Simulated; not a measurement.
The cell is an 8-atom cell of AuTe2Cl started from a crystallographic database; cell and atoms were relaxed with r2SCAN+rVV10. It is orthorhombic, Cmcm (No. 63); a = 4.050 Å, b = 11.998 Å, c = 8.800 Å in the conventional setting, 26.73 Å³ an atom. Around Te lie 2 Au at 2.69 Å and 1 Te at 2.78 Å; around Au lie 4 Te at 2.69 Å and 1 Cl at 3.01 Å; around Cl lie 1 Au at 3.01 Å.

```yaml
crystal:
  lattice:
    - [2.02501, -5.99903, 0.00000]
    - [2.02501, 5.99903, 0.00000]
    - [0.00000, 0.00000, 8.79998]
  atoms:
    - { symbol: Te, position: [0.39019, 0.60981, 0.05093] }
    - { symbol: Te, position: [0.60981, 0.39019, 0.55093] }
    - { symbol: Te, position: [0.60981, 0.39019, 0.94907] }
    - { symbol: Te, position: [0.39019, 0.60981, 0.44907] }
    - { symbol: Au, position: [0.91195, 0.08805, 0.25000] }
    - { symbol: Au, position: [0.08805, 0.91195, 0.75000] }
    - { symbol: Cl, position: [0.16284, 0.83716, 0.25000] }
    - { symbol: Cl, position: [0.83716, 0.16284, 0.75000] }
```

The questions ask for values computed with an electronic-structure code on this geometry. No magnetic order and no zero-point or thermal motion.

Given (6×6×4 mesh): PBE gives no gap: the lowest nominally empty band dips 0.28 eV below the top of the last filled one (its bottom at C₀, the top at Γ–Y (0.60 of the way from Γ)), so the cell is a metal or semimetal at this level.

Task: Estimate the gap with PBE+SOC on 6×6×4.

Result: PBE+SOC gives no gap: the lowest nominally empty band dips 0.32 eV below the top of the last filled one (its bottom at C₀, the top at Γ–Y (0.33 of the way from Γ)), so the cell is a metal or semimetal at this level.

Task: What does r2SCAN give for the gap (6×6×4 mesh)?

Result: With r2SCAN the bands overlap by 0.23 eV (counted from 1, band 58 peaks at Γ–Y (0.67 of the way from Γ) and band 59 bottoms out at C₀): no gap.

Task: What do these levels agree on?

Result: No level opens a gap, but no hybrid is among them, and semilocal functionals can close a real gap.

Only the levels marked +SOC include spin-orbit coupling.

Time and hardware: 5 timed runs behind this (inputs of 8 atoms) took 13 s to 4.2 min of wall time each (median 35 s), on 2 threads of AMD EPYC 7R13 (Zen 3), plus one NVIDIA H100 GPU for one of the runs. Of these: PBE band structure, 26 s on 2 threads; r2SCAN single point, 35 s on 2 threads; r2SCAN+rVV10 relaxation, 4.2 min on 2 threads. Launch command of the longest: `dft run input.yaml --threads 2 --pin off --max-ram 29491MiB --backend cpu --events-out ev --progress --plain --runs-dir out`. The times give a sense of scale, and aren't a controlled comparison. The hosts were shared, so the times are rough. The program was a development build.
